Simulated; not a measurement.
# Bi3PbWClO8: Quadrupolar parameters

The cell is a Materials Project structure (computed, not necessarily an observed phase), atoms as given.

```xyz
14
Lattice="3.8836 0.0000 0.0000 0.0000 3.8836 0.0000 0.0000 0.0000 14.9681" Properties=species:S:1:pos:R:3 pbc="T T T"
Bi    1.9418    1.9418   11.9483
Bi    1.9418    1.9418    2.9175
Bi    0.0000    0.0000    5.4698
Pb    0.0000    0.0000    9.4155
W     0.0000    0.0000    0.0648
Cl    1.9418    1.9418    7.0594
O     1.9418    0.0000   10.7305
O     0.0000    1.9418   10.7305
O     1.9418    0.0000    4.2676
O     0.0000    1.9418    4.2676
O     0.0000    0.0000   13.1506
O     0.0000    0.0000    2.0531
O     1.9418    0.0000    0.1247
O     0.0000    1.9418    0.1247
```

Atoms are numbered from 1 in the order listed; like atoms form one site, named after its first atom.

Level of theory: DFT, PBE, plane waves and PAW, scalar-relativistic, 420 eV cutoff, Γ-centred 6×6×2 k-points, Fermi–Dirac smearing 0.02 eV.

Conventions: |V_zz| ≥ |V_yy| ≥ |V_xx|, η = (V_xx − V_yy)/V_zz, C_Q = eQV_zz/h.

Bi-209: I = 9/2, Q = -516.0 mb; Cl-35: I = 3/2, Q = -81.12 mb; O-17: I = 5/2, Q = -25.58 mb. Quadrupole moments are those of Pyykkö's year-2017 table.

Q: Which values are expected at the nuclei?

A: 

```csv
site,atoms (order as listed),first shell,V_zz (10²¹ V/m²),η,C_Q (MHz)
Bi1,1,4 O at 2.29 Å; also 4 O at 3.00 Å,-21.8,0.00,272
Bi2,2,4 O at 2.37 Å; also 4 O at 2.88 Å,-10.70,0.00,134
Bi3,3,"4 O at 2.28 Å, 4 Cl at 3.17 Å",-16.06,0.00,200
Pb,4,4 O at 2.35 Å,-25.9,0.00,–
W,5,6 O at 1.88–1.99 Å,-25.6,0.00,–
Cl,6,"4 Bi at 3.17 Å, 4 Pb at 3.62 Å",-1.11,0.00,2.17
O7,"7, 8","2 Bi at 2.29 Å, 2 Pb at 2.35 Å",-3.63,0.51,2.25
O9,"9, 10",4 Bi at 2.28–2.37 Å,-0.64,0.80,0.398
O11,11,1 W at 1.88 Å; also 4 Bi at 3.00 Å,-3.01,0.00,1.86
O12,12,1 W at 1.99 Å; also 4 Bi at 2.88 Å,-2.33,0.00,1.44
O13,"13, 14","2 W at 1.94 Å, angle 176°",4.02,0.83,-2.49
```

An axis of threefold or higher order runs through Bi1, Bi2, Bi3, Pb, W and Cl and others, so V_zz lies along it and η is zero.

Pb, W have no stable isotope with a ground-state quadrupole moment in the table, so no C_Q is given.

The largest force is 0.9 eV/Å, so the atoms aren't at the calculated equilibrium and relaxing them would move these values. Spin–orbit coupling is left out, which by the program's warning shifts gradients at and beside heavy atoms such as Bi and Pb by some per cent, and by up to a factor of two. With a gap of 0.4 eV on this mesh, small gradients can still move by 0.1 × 10²¹ V/m² or more as the k-mesh gets denser.

The run took 43 s of wall time (43 s of CPU time) and 0.66 GiB at its peak, on 1 thread of Arm Neoverse V2 (aarch64; 8 cores open to the job, memory cap 2.5 GiB, no GPU), a shared host with a load of 0.3 a core.
